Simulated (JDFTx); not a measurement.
A run of JDFTx 1.7.0 (patched build) is set up as follows.

File HfBe2.in:

```
lattice \
    7.1422224053    -3.5711112026     0.0000000000 \
    0.0000000000     6.1853460424     0.0000000000 \
    0.0000000000     0.0000000000     5.9903528245
coords-type Lattice
ion Hf    -0.0011550000    -0.0117280000    -0.0043230000 1
ion Be     0.6521690000     0.3314610000     0.4934710000 1
ion Be     0.3291670000     0.6745450000     0.4996050000 1

ion-species pseudo/Hf.upf
ion-species pseudo/Be.upf
elec-cutoff 44 352
elec-ex-corr gga-PBEsol
kpoint-folding 8 8 8
elec-smearing Fermi 0.0018374661
elec-n-bands 16
electronic-SCF nIterations 100 energyDiffThreshold 1e-09
electronic-minimize nIterations 30 energyDiffThreshold 1e-7
converge-empty-states yes
forces-output-coords Cartesian

dump-name run.$VAR
dump End Ecomponents EigStats BandEigs Kpoints Forces Stress ElecDensity Dtot KEdensity
```

Potentials or basis: PseudoDojo-SR-PBEsol-0.4.1-standard with smoothed tails.

Command:

```bash
$ jdftx -c 1 -i HfBe2.in -o HfBe2.out
```

Q: What does it give for the largest force?

A: 0.640 eV/Å.

Q: Estimate the pressure.

A: -1.5 GPa.

Forces in eV/Å, atoms in the order of the input:
```
Hf  -0.505  0.391  0.021
Be   0.355  0.007  0.054
Be   0.150 -0.398 -0.076
```

Spin-orbit coupling is left out, which matters for the levels of Hf.

Cost: the PBEsol single point behind this (3 atoms in its input) needed 9.5 min of wall time on one thread of AMD EPYC 7R43 (Zen 3). The host was shared, so the time is rough.
